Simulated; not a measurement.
Input and output of a single-point calculation on AlBiO3 (R3c) from a database of computed structures (HSE06). The cell was relaxed beforehand with r2SCAN.

Input (YAML):
```yaml
crystal:
  lattice:
    - [2.6861842833, 1.5508692191, 4.4521963244]
    - [-2.6861842833, 1.5508692191, 4.4521963244]
    - [0.0, -3.1017384381, 4.4521963244]
  atoms:
    - { symbol: Al, position: [0.278429163, 0.278429163, 0.278429163] }
    - { symbol: Al, position: [0.778429163, 0.778429163, 0.778429163] }
    - { symbol: Bi, position: [0.002558899, 0.002558899, 0.002558899] }
    - { symbol: Bi, position: [0.502558899, 0.502558899, 0.502558899] }
    - { symbol: O, position: [0.5520011408, 0.0723177463, 0.9981950509] }
    - { symbol: O, position: [0.0520011408, 0.4981950509, 0.5723177463] }
    - { symbol: O, position: [0.9981950509, 0.5520011408, 0.0723177463] }
    - { symbol: O, position: [0.4981950509, 0.5723177463, 0.0520011408] }
    - { symbol: O, position: [0.5723177463, 0.0520011408, 0.4981950509] }
    - { symbol: O, position: [0.0723177463, 0.9981950509, 0.5520011408] }
kpoints:
  mp_grid: { grid: [4, 4, 4] }
  band_path:
    path:
      - [0.0, 0.0, 0.0]
      - [-0.5, -0.5, -0.5]
      - [-0.5, -0.2475595807, -0.7524404193]
      - [-0.2475595807, 0.2475595807, -0.5]
      - [0.0, 0.0, -0.5]
      - [0.0, 0.3737797903, -0.3737797903]
      - [-0.3737797903, 0.0, -0.6262202097]
      - [-0.5, 0.0, -0.5]
      - [0.104167, 0.40625, 0.40625]
      - [0.0, 0.5, 0.5]
    npoints: 1
hamiltonian:
  xc: hse06
scf:
  occupations: { method: fixed }
  n_extra_bands: 6
output:
  forces: true
  stress: true
  eigenvalues: true
```

Run as `dft run input.yaml --threads 4 --pin off --max-ram 6451MiB --backend cpu --events-out ev --progress --plain --runs-dir out`. It took 6.3 min on 4 threads of Intel(R) Xeon(R) Processor @ 2.50GHz (Skylake/Cascade Lake), with other jobs on the host, load about 0.9 per core; peak host memory 2 GiB.

Q: What will the output look like, and what does it show?

A: Output, abridged:
```
scf.n_extra_bands = 6 over 36 filled bands (N_el = 72.0): the run solves 42 bands
Functional definition: HSE06
Crystal: 10 atoms, lattice volume = 111.285 Å³
Basis set: ecut = 420 eV, 2151 PW (Γ)
Symmetry: 6 space group operations
Space group: R3c (ITA 161)
k-points: 13 of 64 (time reversal used)
[warm-up without exact exchange]
SCF 1 stopped early in 2 iterations: F = -29278.304332 eV  dr2 = 2.00e-4
[exact exchange on]
Exchange kernel: α = 0.2500, screened, ω = 0.2079 Å⁻¹, Wigner–Seitz truncation, v(0) = 1045.7145 eV·Å³, q-mesh 4×4×4
preconditioner: auto → none  [insulator: Δε(μ)=4.163 eV  ℏωp=29.9 eV]
SCF 2 stopped early in 6 iterations: F = -29285.196287 eV  dr2 = 3.99e-6
hybrid outer 1: dexx = +3.163e-2 eV, tail = 8.09e-5 eV
SCF 3 converged in 5 iterations: F = -29285.195765 eV  dr2 = 2.79e-9
hybrid outer 2: dexx = +8.489e-7 eV, tail = 2.43e-8 eV, Δε = 2.33e-3 eV, ΔF = 3.06e-3 eV/Å
hybrid SCF converged: 2 outer / 11 inner (+2 warm-up)
Free energy (F): -29285.195765 eV
Fermi energy:    9.754592 eV
--- Forces (eV/Å), atoms counted from 1 ---
  atom   1  Al      0.00000      0.00000      0.01178
  atom   2  Al      0.00000      0.00000      0.01178
  atom   3  Bi      0.00000      0.00000    -0.27090
  atom   4  Bi      0.00000      0.00000    -0.27090
  atom   5  O       0.04750      0.04411      0.08640
  atom   6  O       0.06195      0.01908      0.08640
  atom   7  O     -0.06195      0.01908      0.08640
  atom   8  O     -0.01445    -0.06319      0.08640
  atom   9  O     -0.04750      0.04411      0.08640
  atom  10  O       0.01445    -0.06319      0.08640
--- Stress (GPa, compression-positive) ---
       -1.507437       0.000000       0.000000
        0.000000      -1.507437       0.000000
        0.000000       0.000000      -1.835544
  P = ⅓ Tr σ = -1.6168 GPa (-16.168 kbar)
```
Iteration counts and the last digits belong to this one run.

Levels at the listed points, from bands.tsv (eV from the Fermi energy, bands near the gap, counted from 0):
```tsv
# k_distance	band_31	band_32	band_33	band_34	band_35	band_36	band_37	band_38	band_39
# fermi_ev = 9.754592
# [0, 0, 0] at k_distance = 0.000000
# [-0.5, -0.5, -0.5] at k_distance = 0.705628
# [-0.5, -0.2475595807, -0.7524404193] at k_distance = 1.296105
# [-0.2475595807, 0.2475595807, -0.5] at k_distance = 1.869428
# [0, 0, -0.5] at k_distance = 2.448488
# [0, 0.3737797903, -0.3737797903] at k_distance = 2.951615
# [-0.3737797903, 0, -0.6262202097] at k_distance = 3.449756
# [-0.5, 0, -0.5] at k_distance = 3.744995
# [0.104167, 0.40625, 0.40625] at k_distance = 4.821957
# [0, 0.5, 0.5] at k_distance = 5.092097
# levels_relative_to = fermi_ev
0.000	-1.359	-1.213	-0.459	-0.459	-0.223	7.607	7.607	8.338	8.338
0.706	-1.171	-1.171	-1.171	-0.296	-0.296	5.088	5.088	7.498	7.498
1.296	-1.745	-1.215	-1.215	-0.269	-0.269	5.339	5.339	6.813	6.813
1.869	-1.745	-1.215	-1.215	-0.269	-0.269	5.339	5.339	6.813	6.813
2.448	-1.241	-1.078	-1.078	-0.529	-0.529	5.074	5.074	7.334	7.334
2.952	-1.593	-1.296	-0.814	-0.487	-0.235	4.791	5.865	6.573	6.772
3.450	-1.593	-1.296	-0.814	-0.487	-0.235	4.791	5.865	6.573	6.772
3.745	-1.461	-1.278	-0.779	-0.646	0.000	4.138	6.268	6.495	6.859
4.822	-1.644	-1.470	-0.968	-0.819	-0.015	4.949	6.536	6.769	7.158
5.092	-1.461	-1.278	-0.779	-0.646	0.000	4.138	6.268	6.495	6.859
```
In order the rows are Γ, T, H₂, H₀, L, S₀, S₂, F, (0.104, 0.406, 0.406), F.

With HSE06 the gap is 4.14 eV and direct, at F. With the atoms held, the mean pressure is -1.6 GPa (compression positive). (The program warns that its thresholds are loose for a hybrid's stress.) The largest force is 0.27 eV/Å.

Calculated for a static, non-magnetic cell.

Spin-orbit coupling is left out; in compounds of Pb, Bi, Tl or Hg it can lower a gap by up to about 1 eV, split its edges or invert the bands.

The meshes of the hybrids are coarse, so their gaps aren't converged to the digits shown.
